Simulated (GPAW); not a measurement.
Runs of GPAW 26.7.0 on ZnS (Wurtzite-2H). It takes space group P6_3mc (No. 186, hexagonal). Conventional cell: a = 3.811 Å, b = 3.811 Å, c = 6.234 Å, α = 90.00°, β = 90.00°, γ = 120.00°. Zn (site symmetry 3m) is surrounded by 4 S at 2.31 to 2.40 Å. S (site symmetry 3m) has 4 Zn at 2.31 to 2.40 Å as nearest neighbours. 

```tsv
task	level	potentials or basis	cell	k mesh	optimizer	fmax	max steps	convergence	target pressure	gap on the mesh (eV)	pressure (GPa)	relaxed volume (Å³/atom)	largest force (eV/Å)
relaxation of cell and atoms	PBEsol	PAW data sets generated in the run's folder for this functional, pw	relaxed	5 × 5 × 3	BFGS	0.02 eV/Å	60	density=1e-05 forces=0.0001	-	2.16	0.1	19.21	0.02
relaxation of cell and atoms	PBEsol	PAW data sets generated in the run's folder for this functional, pw	relaxed to 2 GPa	5 × 5 × 3	BFGS	0.02 eV/Å	60	density=1e-05 forces=0.0001	2 GPa	(a)	2.0	-	0.01
relaxation of cell and atoms	PBEsol	PAW data sets generated in the run's folder for this functional, pw	relaxed to 10 GPa	5 × 5 × 3	BFGS	0.02 eV/Å	60	density=1e-05 forces=0.0001	10 GPa	(c)	9.9	-	0.01
relaxation of cell and atoms	PBEsol	PAW data sets generated in the run's folder for this functional, pw	relaxed to 20 GPa	5 × 5 × 3	BFGS	0.02 eV/Å	60	density=1e-05 forces=0.0001	20 GPa	2.91	20.1	-	-
band structure	M06-L	GPAW PAW data sets (gpaw-data 1.2.1), pw	as given	6 × 6 × 3	-	-	-	-	-	2.78	2.4	-	0.39
band structure	LDA	JTH PAW 2.0, LDA, pw	as given	6 × 6 × 3	-	-	-	-	-	(b)	-4.4	-	0.30
relaxation of cell and atoms	revPBE+D3	the program's PAW data sets (release 1.2.1) made for this functional, pw	relaxed	6 × 6 × 3	LBFGS	0.02 eV/Å	100	-	-	2.40	0.0	19.29	0.01
relaxation of cell and atoms	PBE+D4	GPAW PAW data sets (gpaw-data 1.2.1), pw	relaxed	6 × 6 × 3	LBFGS	0.02 eV/Å	100	-	-	2.23	0.0	19.47	-
```

Alike in all rows: no spin polarisation; cutoff (eV) 600; smearing fermi-dirac 0.05 eV.

**Question.** Estimate the missing entries.

**Answer.** (a) 2.25; (b) 1.98; (c) 2.59.

Caveats: the real-space grid changes only in steps as the cell moves (some runs); the volume moved by over 15 % at a fixed basis, so the end points are rough (some runs); an odd mesh through Γ misses points on the zone boundary, where band edges often lie (some runs); the PAW data sets were made with another functional, which shifts forces and pressure a little (some runs); the program truncates these outside data sets (some runs).

Wall times with 4 atoms in the input: LDA band structure, 1.8 min; revPBE+D3 cell relaxation, 2.8 min; PBEsol cell relaxation (4 runs), 3.1 to 3.8 min each; PBE+D4 cell relaxation, 5 min; M06-L band structure, 9.5 min. They ran on one thread of various AMD EPYC, Arm Neoverse and Intel Xeon processors. The times give a sense of scale, and aren't a controlled comparison. The hosts were shared with other jobs.
